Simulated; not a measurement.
Set up this calculation, as the native input.

```yaml
Task: single point
Functional: PBE
Potentials_or_basis: built-in PAW
Cutoff: "420 eV (not typed: the program's choice for these potentials)"
k_mesh: 8 × 8 × 8
Occupations: gaussian, width 0.027 eV
Spin: collinear spin, ferromagnetic start
Starting_moments: "[2.0, 2.0, 2.0, 1.0] μB"
```

Crystal: TiCo3.

```
Co Ti
1.0
     3.57100    0.00000    0.00000
     0.00000    3.57100    0.00000
     0.00000    0.00000    3.57100
Co Ti
3 1
Direct
  0.50000 0.50000 0.00000
  0.50000 0.00000 0.50000
  0.00000 0.50000 0.50000
  0.00000 0.00000 0.00000
```

One way to write it, as run:

input.yaml

```yaml
crystal:
  lattice:
    - [3.571, 0.0, 0.0]
    - [0.0, 3.571, 0.0]
    - [0.0, 0.0, 3.571]
  atoms:
    - { symbol: Co, position: [0.5, 0.5, 0.0], spin: 2.0 }
    - { symbol: Co, position: [0.5, 0.0, 0.5], spin: 2.0 }
    - { symbol: Co, position: [0.0, 0.5, 0.5], spin: 2.0 }
    - { symbol: Ti, position: [0.0, 0.0, 0.0], spin: 1.0 }
hamiltonian:
  xc: pbe
  pseudopotentials: { kind: paw }
magnetization:
  spin_polarized: true
kpoints:
  mp_grid: { grid: [8, 8, 8] }
scf:
  occupations: { method: gaussian, width: 0.027 }
output:
  forces: true
  stress: true
  eigenvalues: true
  write_density: true
  write_potential: true
  elf: true
  volumetric_format: npy
```

Potentials or basis: built-in PAW.

Command:

```bash
$ dft run input.yaml --threads 2 --pin off --max-ram 5632MiB --backend cpu --events-out ev --progress --plain --runs-dir out
```

Results of the run:

```json
{
 "Pressure": "5.6 GPa",
 "Band gap on the k mesh": "none (metal or under the smearing width)",
 "Net moment": "2.58 μB per cell",
 "Absolute moment": "3.77 μB per cell",
 "Site moments": "Co +1.05; Ti -0.35 μB"
}
```

Caveat: the starting moments weren't kept.

Run time: 9.3 s on 2 threads of Arm Neoverse V1, on a shared host, peak memory 0.48 GiB.
